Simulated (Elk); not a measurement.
An Elk run on PdPt with settings drawn from a wide range, so not all are converged; totals and levels move with the basis, and no second program has checked them. Method: DFT, AM05, all-electron APW+lo, Dirac cores, scalar-relativistic bands with second-variational spin-orbit coupling in Elk 11.2.3 with local patches. Elk's input is in atomic units.

Command: `OMP_NUM_THREADS=1 elk` The run took 0.02 s on 1 thread of Intel(R) Xeon(R) Platinum 8259CL CPU @ 2.50GHz (Skylake/Cascade Lake), with other jobs on the host, peak memory 0.03 GiB.

```
tasks
  0
  110
  115
  10

xctype
  30

rgkmax
  7

gmaxvr
  10

lmaxapw
  12

lmaxo
  6

lmaxi
  2

nrmtscf
  2.5

nempty
  12

epspot
  1e-05

epsengy
  0.0001

maxscl
  60

swidth
  0.001

stype
  1

lradstp
  4

mixtype
  3

hmaxvr
  4

nxlo
  1

tforce
  .false.

spinorb
  .true.

sppath
  './'

avec
  2.61424957327 1.50933769487 8.61784440853
  -2.61424957327 1.50933769487 8.61784440853
  0.00000000000 -3.01867538971 8.61784440853

atoms
  2
  'Pd.in'
  1
  0.000000000000 0.000000000000 0.000000000000   0.000 0.000 0.000
  'Pt.in'
  1
  0.500000000000 0.500000000000 0.500000000000   0.000 0.000 0.000

ngridk
  7 7 7

wplot
  120 100 1
  -0.55 0.3
```

Muffin-tin radii in the species files: Pd 2.13, Pt 2.29 bohr.

Structure from Materials Project entry mp-1219908 (possibly hypothetical), not relaxed further.

Question: What does the run give?

Answer: It refused before any iteration.
```
Error(init0): requested spin-polarised run with spin-unpolarised
 exchange-correlation functional
```
